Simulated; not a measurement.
A plane-wave DFT run (scalar-relativistic PAW potentials unless the input names others): input and command.

```yaml
crystal:
  lattice:
    - [-3.005420625, 5.7745548, 3.12220725]
    - [3.005420625, -5.7745548, 3.12220725]
    - [3.005420625, 5.7745548, -3.12220725]
  atoms:
    - { symbol: Be, position: [0.25, 0.25, 0.0] }
    - { symbol: Be, position: [0.75, 0.75, 0.0] }
    - { symbol: I, position: [0.1151412938, 0.2188400847, 0.3339813786] }
    - { symbol: I, position: [0.8848587062, 0.7811599153, 0.6660186214] }
    - { symbol: I, position: [0.3848587062, 0.7188400847, 0.1036987909] }
    - { symbol: I, position: [0.6151412938, 0.2811599153, 0.8963012091] }
basis:
  ecutwfc: 420
kpoints:
  mp_grid: { grid: [6, 6, 6] }
hamiltonian:
  xc: pbe
  pseudopotentials: { kind: nc }
scf:
  occupations: { method: gaussian, width: 0.02 }
  max_iter: 75
output:
  forces: true
  eigenvalues: true
  stress: true
magnetization:
  spin_polarized: true
  spin_orbit: true
```

```bash
dft run input.yaml --threads 1 --pin off --max-ram 1331MiB --backend cpu --events-out ev --progress --plain --runs-dir out
```

Question: Will this input run?

Answer: The program refuses it, because of spin-orbit coupling on scalar files and without noncollinear: true (magnetization: not typed → {"spin_polarized": true, "spin_orbit": true}; hamiltonian.pseudopotentials: not typed → {"kind": "nc"}). Without those keys it is accepted.

Abridged log:
```
Error: 2 input errors — fix all and re-run
  1. inconsistent input (magnetization.spin_orbit, magnetization.noncollinear): true requires noncollinear: true — spin–orbit coupling acts on 2-spinor wavefunctions; set both flags
  2. inconsistent input (magnetization.spin_orbit, hamiltonian.pseudopotentials.kind): true requires a fully-relativistic hamiltonian.pseudopotentials.kind (nc_fr or paw_fr), or kind: all_electron without datasets and paw, which then solves Dirac's equation on LAPW. paw_fr resolves this project's PAW files (source: dft) by j as it reads them
```